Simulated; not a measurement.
## TaRu under changes of volume

One of the cells (16.122 Å³/atom); the others are scaled copies at fixed shape and fractional positions:

```
Ta Ru
1.0
     1.65412   -2.34161    0.00000
     1.65412    2.34161    0.00000
     0.00000    0.00000    4.16242
Ta Ru
1 1
Direct
  0.50000 0.50000 0.50000
  0.00000 0.00000 0.00000
```

The cell comes from a database or a generator and needn't be the stable form of this composition.

| Quantity | Value |
| --- | --- |
| Program | unnamed code |
| Functional | LDA |
| Potentials or basis | all-electron LAPW, scalar-relativistic |
| Cutoff | 296 eV (chosen from the basis error) |
| Basis error allowed | 0.001 eV/atom |
| k mesh | 10 × 10 × 7 |
| Occupations | fermi-dirac, width 0.05 eV |
| Spin | no spin polarisation |

```tsv
volume (Å³/atom)	energy over the lowest point (meV/atom)	pressure (GPa)
15.155	0.00	1.4
15.477	3.20	-4.3
15.800	17.23	-9.4
16.122	40.93	-13.9
16.445	?	?
16.767	113.27	-21.6
17.090	160.13	-24.8
```

Problem. What does the run at 16.445 Å³/atom give?

Solution. Energy over the lowest point 73.25 meV/atom; pressure -17.9 GPa.

Worked out: A Birch-Murnaghan fit of order 3 (a polynomial in V^(-2/3)) to the other rows has its minimum at 15.23 Å³/atom with B0 = V·E''(V) = 279 GPa and B' = 4.5 at fixed shape and positions, which overstates the stiffness. It gives 73.32 meV/atom at 16.445 Å³/atom, against the run's 73.25, and -dE/dV = -18.0 GPa, against -17.9.

Energies are extrapolated to zero smearing.

The runs don't all hold the same shells in valence.

Run times: 7 timed runs behind this (LDA single point; inputs of 2 atoms) needed 51 to 58 s of wall time each (median 55 s), on one thread of Arm Neoverse V2. Launch command: `dft run input.yaml --threads 1 --pin off --max-ram 3072MiB --backend cpu --events-out ev --progress --plain --runs-dir out`. The hosts were shared, and the program was a development build.
